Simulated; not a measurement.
# TiNi (P-1) in the unnamed code: convergence with n extra bands

Aim: find how far n extra bands must go before the results for TiNi settle, at PBEsol. This setting moves, with any that are tied to it; all else stays.

All numbers are computed with the unnamed code; they aren't measurements. Logs are shortened: lines on timing, memory, paths and dates and some standing lists are left out, and cuts for length are marked.

**1. The structure**

The typed cell holds 4 atoms: a = 2.800 Å, b = 4.171 Å, c = 4.671 Å, α = 90.11°, β = 95.55°, γ = 90.02°.

The cell is a database's computed one.

**2. With n extra bands 2**

input.yaml reads:

```yaml
crystal:
  lattice:
    - [2.799886, 0.0, 0.0]
    - [-0.001309, 4.1710899291, 0.0]
    - [-0.451859, -0.0090649934, 4.6490631623]
  atoms:
    - { symbol: Ni, position: [0.020959, 0.24946, 0.178047], spin: 1.0 }
    - { symbol: Ni, position: [0.979041, 0.75054, 0.821953], spin: 1.0 }
    - { symbol: Ti, position: [0.564608, 0.749553, 0.288322], spin: 1.0 }
    - { symbol: Ti, position: [0.435392, 0.250447, 0.711678], spin: 1.0 }
hamiltonian:
  xc: pbesol
  pseudopotentials: { kind: paw, source: jth, xc_functional: pbe }
magnetization:
  spin_polarized: true
kpoints:
  mp_grid: { grid: [8, 6, 5] }
scf:
  occupations: { method: gaussian, width: 0.05 }
  n_extra_bands: 2
output:
  forces: true
  stress: true
  eigenvalues: true
```

Potentials or basis: JTH PAW.

Command:

```console
> dft run input.yaml --threads 2 --pin off --max-ram 5632MiB --backend cpu --events-out ev --progress --plain --runs-dir out
```

Run time: 3.5 min. Hardware: 2 threads of Arm Neoverse V2, shared host; peak memory 3.4 GiB.

What came out:

```
Free energy            : -16557.5016 eV
Pressure               : -5.8 GPa
Largest force          : 0.254 eV/Å
Band gap on the k mesh : none (metal or under the smearing width)
Net moment             : 0.00 μB per cell
Absolute moment        : 0.00 μB per cell
```

**3. With n extra bands 4**

Edit input.yaml of step 2 so:

```diff
@@ -19,3 +19,3 @@
   occupations: { method: gaussian, width: 0.05 }
-  n_extra_bands: 2
+  n_extra_bands: 4
 output:
```

Potentials or basis: JTH PAW.

Command:

```console
> dft run input.yaml --threads 2 --pin off --max-ram 5632MiB --backend cpu --events-out ev --progress --plain --runs-dir out
```

Run time: 3.2 min. Hardware: 2 threads of Arm Neoverse V2, shared host; peak memory 3.5 GiB.

What came out:

```yaml
Free_energy: -16557.5016 eV
Pressure: -5.8 GPa
Largest_force: 0.254 eV/Å
Band_gap_on_the_k_mesh: none (metal or under the smearing width)
Net_moment: 0.00 μB per cell
Absolute_moment: 0.00 μB per cell
```

**4. With n extra bands 8**

Edit input.yaml of step 3 so:

```diff
@@ -19,3 +19,3 @@
   occupations: { method: gaussian, width: 0.05 }
-  n_extra_bands: 4
+  n_extra_bands: 8
 output:
```

Command:

```console
> dft run input.yaml --threads 2 --pin off --max-ram 5632MiB --backend cpu --events-out ev --progress --plain --runs-dir out
```

Run time: 3.6 min. Hardware: 2 threads of Arm Neoverse V2, shared host; peak memory 3.8 GiB.

Results (log left out):

```yaml
Free_energy: -16557.5016 eV
Pressure: -5.8 GPa
Largest_force: 0.254 eV/Å
Band_gap_on_the_k_mesh: none (metal or under the smearing width)
Net_moment: 0.00 μB per cell
Absolute_moment: 0.00 μB per cell
```

**5. With n extra bands 16**

Edit input.yaml of step 4 so:

```diff
@@ -19,3 +19,3 @@
   occupations: { method: gaussian, width: 0.05 }
-  n_extra_bands: 8
+  n_extra_bands: 16
 output:
```

Command:

```console
> dft run input.yaml --threads 2 --pin off --max-ram 5632MiB --backend cpu --events-out ev --progress --plain --runs-dir out
```

It took 4 min on 2 threads of Arm Neoverse V2, shared host; peak memory 4.5 GiB.

Results (log left out):

```
Free energy            : -16557.5016 eV
Pressure               : -5.8 GPa
Largest force          : 0.254 eV/Å
Band gap on the k mesh : none (metal or under the smearing width)
Net moment             : 0.00 μB per cell
Absolute moment        : 0.00 μB per cell
```

**6. With n extra bands 32**

Edit input.yaml of step 5 so:

```diff
@@ -19,3 +19,3 @@
   occupations: { method: gaussian, width: 0.05 }
-  n_extra_bands: 16
+  n_extra_bands: 32
 output:
```

Potentials or basis: JTH PAW.

Command:

```console
> dft run input.yaml --threads 2 --pin off --max-ram 5632MiB --backend cpu --events-out ev --progress --plain --runs-dir out
```

The log of the run:

```text
Warning: the checks of this Ni dataset prove no rule for summing its radial tables, as where they were carried onto another mesh than they were made on, and Gregory's rule is taken, under which a leading mesh point left out moves its sums only by what lay on the interval it spanned. That does not make them correct, and they differ from Quantum ESPRESSO's on this file; a re-export a fraction of a mesh step off can move them. hamiltonian.pseudopotentials.radial_quadrature: simpson_from_first_knot sums it by `pw.x`'s rule; on a PAW file no value gives `pw.x`'s numbers. What more to know: hamiltonian.pseudopotentials.radial_quadrature, in the input reference
Warning: the checks of this Ti dataset prove no rule for summing its radial tables, as where they were carried onto another mesh than they were made on, and Gregory's rule is taken, under which a leading mesh point left out moves its sums only by what lay on the interval it spanned. That does not make them correct, and they differ from Quantum ESPRESSO's on this file; a re-export a fraction of a mesh step off can move them. hamiltonian.pseudopotentials.radial_quadrature: simpson_from_first_knot sums it by `pw.x`'s rule; on a PAW file no value gives `pw.x`'s numbers. What more to know: hamiltonian.pseudopotentials.radial_quadrature, in the input reference
Warning: RAYON_NUM_THREADS=2 ignored (pool sized by the plan → 2); use --threads N
scf.n_extra_bands = 32 over 30 filled bands (N_el = 60.0): the run solves 62 bands
Engine: dft, aarch64-unknown-linux-gnu
Pseudopotentials: kind: paw
Pseudopotential: Ni, paw, valence charge 18, recommended cutoff 2400 eV (normal), Ni.paw
Pseudopotential: Ti, paw, valence charge 12, recommended cutoff 1230 eV (normal), Ti.paw
Functional definition: PBEsol
  exchange = pbesol_x
  correlation = pbesol_c
Crystal: 4 atoms, lattice volume = 54.294 Å³
Basis set: ecut = 2400 eV, 14487 PW (Γ), exchange–correlation on 90×144×150 points (8 copies of the dense FFT grid, shifted against one another)
Bands: 62, of which v1, the nominal top of the filled ones, is band 30 counted from 1 (29 counted from 0)
Symmetry: 2 space group operations
Space group: P-1 (ITA 2), of the structure as read, at distance tolerance 3.8e-5 Å
Magnetic group: BNS 2.4 (UNI 4), of the structure as read, at distance tolerance 3.8e-5 Å
k-points: 122 of 240
Non-local potential: Ni, projectors of the file, l = 0: 2, l = 1: 2, l = 2: 2
Non-local potential: Ti, projectors of the file, l = 0: 2, l = 1: 2, l = 2: 2
PAW form: soft (Blöchl's): semilocal exchange-correlation on the pseudo side does not see the compensation charge
PAW frozen core: Ni, regenerated for the run's functional, and the local potential with it (the file was generated under x = pbe(κ = 0.804, μ = 0.2195149727645171), c = pbe(β = 0.06672455060314922))
PAW frozen core: Ti, regenerated for the run's functional, and the local potential with it (the file was generated under x = pbe(κ = 0.804, μ = 0.2195149727645171), c = pbe(β = 0.06672455060314922))
PAW one-centre angular grid: Ni, 590 points (default); XC on 64 Gauss nodes
[... 30 lines left out ...]
Free energy (F): -16557.501597 eV
Harris-Foulkes:  -16557.501597 eV  (|F-HF|=1.40e-8)
Internal energy: -16557.497120 eV  (E = F + TS)
E sigma→0 (E₀):  -16557.499358 eV
Entropy (-TS):   -0.004476 eV (-1.119 meV/atom)
Fermi energy:    16.630460 eV
--- Per-component energies (eV) ---
  E_band       = -873.047123
  E_kinetic    = 1991.711505
  E_local      = -8900.985357  (includes V_loc(G=0)·N_el)
  E_nonlocal   = -121.870134
  E_hartree    = 3213.211756
  E_xc         = -534.505802
  E_vxc        = -666.786589  (∫ρ·V_xc dr)
  E_paw        = -4269.426429  (= ΣΔE_a)
  E_vpaw       = 398.450863  (= ΣTr[D̂ρ^β])
  E_aug_tail   = 0.000098  (compensation charges beyond the density's cutoff)
  E_ewald      = -7936.305617
  E_core_change = 0.672859  (= ΣΔE_core)
  E_smearing   = -0.004476  (= −TS)
  E_closure    = -0.000000  (closes the sum)
  Σ components = -16557.501597   (vs F -16557.501597, Δ=0.00e0)
--- Forces (eV/Å), atoms counted from 1 ---
  atom   1  Ni     0.06636541     0.01160169    -0.14495218
  atom   2  Ni    -0.06636541    -0.01160169     0.14495218
  atom   3  Ti     0.06456696     0.00989546    -0.24582788
  atom   4  Ti    -0.06456696    -0.00989546     0.24582788
  max |Σ_I F_I| component: 0.00e0 eV/Å
--- Stress (GPa, compression-positive) ---
       -4.645196       0.012152      -0.093936
        0.012152      -6.425891       0.148972
       -0.093936       0.148972      -6.413585
  P = ⅓ Tr σ = -5.8282 GPa (-58.282 kbar)
--- Band table (eV; the first three rows and the last of 244) ---
  k-point 0 ↑: bands = ["-86.5798", "-86.5753", "-47.1805", "-47.1482", "-47.1033", "-47.0868", "-47.0531", "-47.0505", "-40.1607", "-40.1124", "-16.6113", "-16.5825", "-16.4190", "-16.3905", "-16.2376", "-16.2241", "8.9328", "12.4026", "12.9062", "12.9747", "13.0505", "14.3446", "14.4883", "14.5937", "14.8742", "15.0571", "15.1108", "15.2564", "16.0493", "16.7368", "16.7403", "16.9467", "17.5851", "18.9615", "18.9839", "19.1440", "19.3358", "19.3993", "19.4949", "22.3769", "24.6857", "25.4010", "26.0219", "28.4094", "30.4500", "31.0867", "32.3556", "34.4309", "34.9140", "35.8580", "36.1430", "37.5478", "37.7218", "39.6287", "39.7128", "39.8822", "41.2333", "41.4470", "42.5836", "43.8337", "43.8840", "44.5431"]
  k-point 1 ↑: bands = ["-86.5798", "-86.5753", "-47.1804", "-47.1483", "-47.1032", "-47.0871", "-47.0532", "-47.0505", "-40.1583", "-40.1143", "-16.6033", "-16.5708", "-16.4273", "-16.4067", "-16.2367", "-16.2251", "9.2463", "12.3059", "12.8868", "13.0985", "13.1139", "14.3158", "14.3579", "14.6791", "14.8606", "14.9077", "14.9818", "15.1535", "15.8963", "16.6833", "16.7331", "16.9021", "17.2344", "18.8187", "18.9364", "19.0941", "19.1965", "19.3713", "19.9597", "23.6060", "24.6085", "24.6549", "26.0208", "28.6347", "31.3866", "31.5818", "32.3558", "34.2132", "34.8460", "35.0857", "35.7866", "37.4345", "37.5162", "39.5809", "39.6201", "39.8933", "41.2083", "41.9708", "42.2906", "43.0824", "43.6031", "44.3819"]
  k-point 2 ↑: bands = ["-86.5798", "-86.5753", "-47.1803", "-47.1485", "-47.1030", "-47.0876", "-47.0532", "-47.0505", "-40.1538", "-40.1180", "-16.5883", "-16.5443", "-16.4428", "-16.4405", "-16.2343", "-16.2277", "10.0873", "11.4688", "13.0923", "13.2132", "13.4526", "14.0469", "14.3587", "14.4631", "14.7696", "14.8384", "14.9608", "15.0455", "15.7467", "16.6551", "16.6993", "16.7859", "17.0287", "18.0527", "18.8473", "18.9215", "19.1966", "19.4040", "21.3906", "23.0996", "24.3935", "25.2203", "27.1323", "29.2208", "30.1967", "31.9232", "33.2524", "33.3492", "35.0270", "35.4034", "36.7532", "36.8571", "37.3343", "37.7673", "39.9146", "40.1951", "40.6589", "41.6576", "41.7714", "42.7223", "43.1928", "43.9378"]
  k-point 121 ↓: bands = ["-86.5755", "-86.5753", "-47.1650", "-47.1644", "-47.0972", "-47.0969", "-47.0749", "-47.0747", "-40.0722", "-40.0721", "-16.7371", "-16.7370", "-16.5460", "-16.5453", "-16.3414", "-16.3400", "12.4607", "12.4664", "12.9368", "12.9415", "13.9168", "13.9294", "14.0385", "14.0446", "15.1457", "15.1566", "16.1357", "16.1388", "16.7100", "16.7177", "17.2320", "17.2365", "17.6932", "17.7022", "18.9558", "18.9558", "19.5456", "19.5483", "20.4246", "20.4305", "24.3574", "24.3676", "25.5300", "25.5544", "29.7810", "29.8205", "32.7780", "32.8143", "33.5250", "33.5559", "35.1737", "35.1936", "36.8572", "36.9004", "38.5400", "38.5732", "39.1262", "39.1434", "43.1461", "43.1914", "45.6437", "45.7176"]
```

Run time: 5.2 min. Hardware: 2 threads of Arm Neoverse V2, shared host; peak memory 4.4 GiB.

Results:

| Quantity | Value |
| --- | --- |
| Free energy | -16557.5016 eV |
| Pressure | -5.8 GPa |
| Largest force | 0.254 eV/Å |
| Band gap on the k mesh | none (metal or under the smearing width) |
| Net moment | 0.00 μB per cell |
| Absolute moment | 0.00 μB per cell |

**7. Result**

```
n extra bands  energy less the tightest run, at zero smearing (meV/atom)  SCF cycles  CPU time (s)  peak memory (GiB)
            2                                                       0.00          15           420                3.4
            4                                                       0.00          13           380                3.5
            8                                                       0.00          14           430                3.8
           16                                                       0.00          14           470                4.5
           32                                                       0.00          14           620                4.4
```

Against the tightest run, the energy stays within 1 meV/atom from 2 on. The tightest run that finished is the yardstick and may itself not be fully converged.

Caveats: the starting moments weren't kept.
